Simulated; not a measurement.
## NiH: how the free axis answers a strain

NiH, Fm-3m, a = 3.722 Å. The structure is a Materials Project entry; whether it is the stable form wasn't checked. The program: PBE, PAW, 420 eV, Γ-centred 16×16×12 mesh on 4 atoms, Gaussian smearing 0.10 eV; no spin polarisation. Series: uniaxial strain along a, with b, c and atoms relaxed; x is the strain in per cent. The axes a, b, c are those of the computed cell (2.632, 2.632, 3.722 Å), along [1 1 0], [-1 1 0], [0 0 1] of the cell named above. y is the change of c in per cent of 3.722 Å.

```
x (%) y (%)
 -4.5      ?
 -3.0   1.38
 -1.5   0.72
  0.0   0.00
  1.5  -0.70
  3.0  -1.42
  4.5  -2.15
```

Question: Fit y = c1 x + c2 x² to the other rows, say what c1 measures, and predict the missing y.

Answer: Least squares on the rows shown. y = −0.4683 x − 0.002021 x². So −c1 = 0.468 is Poisson's ratio for this pair of axes. Along b the same runs (not shown) give 0.21. At x = -4.5 the fit asked for gives 2.07 %. The run gave 2.05 %, so the fit is 0.02 % too high, within twice the rms miss on the fitted rows (0.01 %).

Wall-clock times with 4 atoms in the input, where recorded: PBE single point, 7.6 s; PBE cell relaxation (6 runs), 36 to 46 s each. They ran on one thread (processor not recorded). Each time covers all that its run computed. The program was a development build.
